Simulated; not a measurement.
# CsCaBr$_{3}$: two-dimensional strain map

Theory: DFT PBE, scalar-relativistic, plane waves, PAW. Cutoff 420 eV, Γ-centred 4×4×4 k-points, Gaussian smearing of 0.05 eV. No spin polarisation. Energies are free energies at this smearing, counted from the undisturbed cell; pressure is positive in compression.

Reference structure (as given, not relaxed at this level; it stands at 0.6 GPa, and it needn't be the usual structure):

```
Cs Ca Br
1.0
     5.70867    0.00000    0.00000
     0.00000    5.70867    0.00000
     0.00000    0.00000    5.70867
Cs Ca Br
1 1 3
Direct
  0.00000 0.00000 0.00000
  0.50000 0.50000 0.50000
  0.50000 0.00000 0.50000
  0.00000 0.50000 0.50000
  0.50000 0.50000 0.00000
```

The cell is strained by p along both x and y and by q along z, fractional coordinates fixed. Points are written (p, q).

p was sampled at -0.030, 0.000, 0.030 and q at -0.030, 0.000, 0.030.

Where on the computed points is the energy highest, and how high?

At (-0.030, -0.030): 36.4 meV/atom.

Away from (0, 0), which computed point is lowest?

(0.000, 0.030): 0.0 meV/atom.

The map, in meV/atom:

```csv
p \ q,-0.030,0.000,0.030
-0.030,36.4,22.2,18.3
0.000,10.0,0.0,0.0
0.030,7.9,1.7,5.3
```

Symmetry holds off the tilts and polar distortions that many cubic perovskites undergo.

Timing: 9 of the runs behind this (PBE single point; inputs of 5 atoms) took 3.3 to 5.9 s of wall time each (median 5.5 s), on one thread (processor not recorded). The program was a development build.
